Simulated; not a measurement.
**Li2S with Sb replacing S: a ladder of calculations**

Cell of run 1: a supercell of Li2S (antifluorite type, Fm-3m) built from a computed structure from the Materials Project (it need not be an observed phase), with all atoms left at the host's positions.

```cif
data_Li16SbS7
_symmetry_space_group_name_H-M 'Fm-3m'
_symmetry_Int_Tables_number 225
_cell_length_a 11.3407
_cell_length_b 11.3407
_cell_length_c 11.3407
_cell_angle_alpha 90.000
_cell_angle_beta 90.000
_cell_angle_gamma 90.000
loop_
_atom_site_label
_atom_site_type_symbol
_atom_site_symmetry_multiplicity
_atom_site_Wyckoff_symbol
_atom_site_fract_x
_atom_site_fract_y
_atom_site_fract_z
Li1 Li 32 f 0.3750 0.3750 0.3750
Li4 Li 32 f 0.8750 0.6250 0.6250
Sb Sb 4 a 0.0000 0.0000 0.0000
S18 S 24 d 0.2500 0.2500 0.0000
S24 S 4 b 0.5000 0.5000 0.5000
```

One atom of each set is listed; the run and its k-mesh use a cell of 24 atoms with edges of 8.02, 8.02, 8.02 Å.

Relaxed positions (PBE, cell held):

Li1 (0.3749, 0.3749, 0.3749)
Li4 (0.8711, 0.6289, 0.6289)
Sb (0.0000, 0.0000, 0.0000)
S18 (0.2500, 0.2500, 0.0000)
S24 (0.5000, 0.5000, 0.5000)

All runs are DFT with the program (plane waves and PAW, scalar-relativistic unless spin–orbit coupling is named, Γ-centred meshes, Fermi–Dirac smearing where given) in this cell, at cell charge -1.

Run 1: PBE, atoms at the host's positions; 420 eV, 3×3×3 k-points, smearing 0.01 eV.
Run 2: PBE, atoms relaxed; 420 eV, 3×3×3 k-points, smearing 0.01 eV.
Run 3: r2SCAN, at the relaxed atoms; 500 eV, 3×3×3 k-points, smearing 0.01 eV.

| run | S18 V_zz (η) |
| --- | --- |
| 1 | -1.84 (0.10) |
| 2 | -2.81 (0.20) |
| 3 | ? |

V_zz in 10²¹ V/m²; 1 of the 5 sets of like atoms are followed.

Task: Estimate the row of run 3.

Result: S18: -2.85 (0.20). It lies nearest to run 2, from whose tensors on these sites it differs by 0.04 at most (largest principal value of the difference, on S18). Taken one at a time, the positions of the atoms (as given or relaxed) move the tensors on these sites by up to 0.97 (largest principal value of the change, on S18), the functional (r2SCAN with its higher cutoff) by 0.04 (S18). On S18 V_xx and V_yy change places between runs (or their axes turn by over 50°), so η hides a larger change. The defect's own atom has next to no gradient in any run.

The defect repeats with the cell of 24 atoms, so it feels its images: sites between two images don't show the values beside a lone defect, and zeros or small values of η there can come from the images' arrangement. A uniform background compensates the cell's charge. The relaxation keeps the site symmetry m-3m of the start, so the impurity can't leave its site; a start off the site could end lower. In run 1 the atoms aren't at the calculated equilibrium (largest force 0.59 eV/Å).

Run times: 3 timed runs behind this (inputs of 24 atoms) took 7.9 to 18 s of wall time each, on one thread of Intel Xeon 6975P-C (Granite Rapids). Launch command: `dft run input.yaml --threads 1 --pin off --max-ram 2560MiB --backend cpu --events-out ev --progress --plain --runs-dir out`. The machines were shared with other jobs. The program was a development build.
